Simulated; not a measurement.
## Straining CsHgBr$_{3}$

These are results of DFT r2SCAN, scalar-relativistic, plane waves, PAW, not measurements. Settings: 500 eV cutoff, 6×6×6 k-mesh, Gaussian smearing of 0.10 eV, no spin polarisation.

The relaxed crystal:

```
Cs Hg Br
1.0
     5.60174    0.00000    0.00000
     0.00000    5.60174    0.00000
     0.00000    0.00000    5.60174
Cs Hg Br
1 1 3
Direct
  0.00000 0.00000 0.00000
  0.50000 0.50000 0.50000
  0.00000 0.50000 0.50000
  0.50000 0.00000 0.50000
  0.50000 0.50000 0.00000
```

Deformation: biaxial strain in the a-b plane, with the length and tilt of c and the atoms relaxed, all within the symmetry that the strain leaves. Energies are extrapolated to zero smearing. Stress is positive in compression, on the Cartesian axes of the cell above.

Spin–orbit coupling is left out, which can shift energies with elements as heavy as these.

```
strain (%)  ΔE (meV/atom) a (Å) b (Å) c (Å)  σxx (GPa)  σyy (GPa)  σzz (GPa)
      -3.0           10.0  5.434  5.434  5.760       1.68       1.68       0.01
      -2.0            4.2  5.490  5.490  5.706       1.03       1.03       0.01
      -1.0            1.0  5.546  5.546  5.652       0.48       0.48       0.00
      +0.0            0.0  5.602  5.602  5.602      -0.01      -0.01      -0.01
      +1.0            1.0  5.658  5.658  5.553      -0.45      -0.45       0.00
      +2.0            3.9  5.714  5.714  5.511      -0.86      -0.86       0.00
      +3.0            8.5  5.770  5.770  5.472      -1.23      -1.23       0.00
```

Wall time of the runs with 5 atoms in the input, where recorded: r2SCAN single point, 15 s; r2SCAN cell relaxation (6 runs), 94 s to 1.9 min each. They ran on one thread of Arm Neoverse V2. Launch command: `dft run input.yaml --threads 1 --pin off --max-ram 2560MiB --backend cpu --events-out ev --progress --plain --runs-dir out`. Each time covers all that its run computed. The hosts were shared, so the times are rough. The program was a development build.
